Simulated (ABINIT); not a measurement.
Input of an ABINIT 10.8.3 (patched build) run:

The input run.abi:

```
# Pseudopotentials
pp_dirpath "./"
pseudos "I.GGA_PBE-JTH.xml, Ni.GGA_PBE-JTH.xml"

# Structure
acell 6.9196736275 6.9196736275 6.9196736275 Angstrom
rprim
     0.2812271365     0.1623665630     0.9458056867
    -0.2812271365     0.1623665630     0.9458056867
     0.0000000000    -0.3247331260     0.9458056867
ntypat 2
znucl 53 28
natom 3
typat 1 1 2
xcart
     0.0000000000    -0.0000000001    14.7255000001
     0.0000000000     0.0000000000     4.9085000000
     0.0000000000     0.0000000000     0.0000000000 Angstrom

# Plane-wave basis
ecut 1115.666836 eV
pawecutdg 63.0
pawxcdev 0

# k points
kptopt 1
ngkpt 8 8 8
nshiftk 1
shiftk 0.0 0.0 0.0

# Exchange and correlation
ixc -116133

# Bands and occupations
nband 21
occopt 3
tsmear 0.00183747

# Spin
nsppol 2
spinat
     0.0000000000     0.0000000000     0.0000000000
     0.0000000000     0.0000000000     0.0000000000
     0.0000000000     0.0000000000     1.0000000000

# SCF cycle
nstep 100
tolvrs 1.0e-9

# Output
iomode 3
prtwf 0
prtden 0
prteig 0
prtebands 0
enunit 2
```

Potentials or basis: JTH PAW PBE v2.0.

Launch:

```console
$ mpirun --bind-to none -np 4 abinit run.abi > log 2>&1
```

**Question.** What does it give for the pressure?

**Answer.** -5.2 GPa.

**Question.** Predict the largest force.

**Answer.** 0.990 eV/Å.

Stress tensor (GPa, compression positive):
```
-4.33  0.00  0.00
 0.00 -4.33  0.00
 0.00  0.00 -6.82
```

Caveat: small starting moments can end in a higher magnetic state in this program; the PAW data sets were made with another functional, which shifts forces and pressure a little. The run has no spin-orbit coupling, so splittings on I are missing.

Time and hardware: the PBEsol single point behind this (3 atoms in its input) took 15 min of wall time on 4 MPI ranks of Arm Neoverse V1. The host was shared, so the time is rough.
